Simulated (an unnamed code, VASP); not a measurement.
# Two plane-wave programs on CdTe

File INCAR:

```
SYSTEM = CdTe
ALGO = Fast ; EDIFF = 1E-6
ENCUT = 520 ; GGA = PS
ISIF = 2 ; ISMEAR = 0
LASPH = .True. ; LCHARG = .False.
LREAL = .False. ; LWAVE = .False.
NBANDS = 26 ; NELM = 100
PREC = Accurate ; SIGMA = 0.05
```

Contents of KPOINTS:

```
k-points
0
Gamma
  9 9 6
  0 0 0
```

File POSCAR:

```
CdTe
1.0
    4.6967444552      0.0000000000      0.0000000000
   -2.3483722276      4.0675000133      0.0000000000
    0.0000000000      0.0000000000      7.3983245082
Cd Te
2 2
Direct
    0.3333333333      0.6666666667      0.0003645600
    0.6666666667      0.3333333333      0.5003645600
    0.3333333333      0.6666666667      0.3746354400
    0.6666666667      0.3333333333      0.8746354400
```

Input for the unnamed code:

```yaml
crystal:
  lattice:
    - [4.6967444552, 0.0, 0.0]
    - [-2.3483722276, 4.0675000133, 0.0]
    - [0.0, 0.0, 7.3983245082]
  atoms:
    - { symbol: Cd, position: [0.3333333333, 0.6666666667, 0.00036456] }
    - { symbol: Cd, position: [0.6666666667, 0.3333333333, 0.50036456] }
    - { symbol: Te, position: [0.3333333333, 0.6666666667, 0.37463544] }
    - { symbol: Te, position: [0.6666666667, 0.3333333333, 0.87463544] }
basis:
  ecutwfc: 420
kpoints:
  mp_grid: { grid: [9, 9, 6] }
hamiltonian:
  xc: pbesol
scf:
  occupations: { method: gaussian, width: 0.05 }
output:
  forces: true
  stress: true
  eigenvalues: true
```

Alike in both runs: task single point; functional PBEsol; k mesh 9 × 9 × 6; occupations gaussian, width 0.05 eV; no spin polarisation.

|  | VASP | unnamed code |
| --- | --- | --- |
| version | VASP 6.6.1 | unnamed code |
| potentials or method | VASP PAW PBE potentials, release 64 (Cd, Te) | scalar-relativistic, plane waves, PAW |
| plane-wave cutoff (eV) | 520 | 420 |
| valence electrons in the cell | 36 | 72 |

VASP gave:

| Property | Result |
| --- | --- |
| gap on the k mesh at the Fermi level (eV) | 0.62 |
| least direct gap on the mesh (eV) | 0.62 |
| pressure (GPa) | -1.0 |
| largest component of the traceless stress (GPa) | 1.98 |
| rms of the force components (eV/Å) | 0.158 |

Q: Estimate the unnamed code's values.

A: gap on the k mesh at the Fermi level (eV): 0.62; least direct gap on the mesh (eV): 0.62; pressure (GPa): -1.1; largest component of the traceless stress (GPa): 1.94; rms of the force components (eV/Å): 0.154.

Atom by atom the forces differ by 0.004 eV/Å (rms over components). The two sets of potentials don't hold the same shells in valence.

Caveats: the PAW data sets were made with another functional, which shifts forces and pressure a little (VASP); spin-orbit coupling is left out, which moves the levels of the heavy elements.

How long it took:

- unnamed code: 17 s of wall time on 1 thread (processor not recorded), started by `dft run input.yaml --threads 1 --pin off --max-ram 1228MiB --backend cpu --events-out ev --progress --plain --runs-dir out`.

Each time is that of a single run on a host shared with other jobs, which can slow it. A time includes anything else that the run computed. The unnamed code was a development build. These times show the scale of the cost.
